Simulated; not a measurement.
## Relativity in HfTc

```
CELL_PARAMETERS angstrom
3.27000 0.00000 0.00000
0.00000 3.27000 0.00000
0.00000 0.00000 3.27000
ATOMIC_POSITIONS crystal
Hf 0.00000 0.00000 0.00000
Tc 0.50000 0.50000 0.50000
```

Atom numbers follow the list: Hf1, Tc2.

The cell is COD entry 1523439, as deposited and not checked against the literature; nothing was relaxed.

Spin polarisation is left out, and whether a magnetic state lies lower isn't shown here.

One fixed cell is solved with PBE by full-potential LAPW under different relativistic treatments. Pressure is positive in compression.

Numerical set-up: a Γ-centred 13×13×13 k mesh, Fermi–Dirac smearing of 0.05 eV, basis error target 0.5 meV/atom, no spin polarisation.

| setting | P (GPa) |
| --- | --- |
| scalar-relativistic | -0.50 |
| non-relativistic | 6.10 |
| with spin–orbit coupling | -0.71 |
| scalar-relativistic, inner shells corrected to Dirac | -0.47 |

Cost: 4 timed runs behind this (inputs of 2 atoms) took 46 s to 10 min of wall time each, on one thread of AMD EPYC 7R43 (Zen 3) or Arm Neoverse V1. The hosts were shared, and the program was a development build.
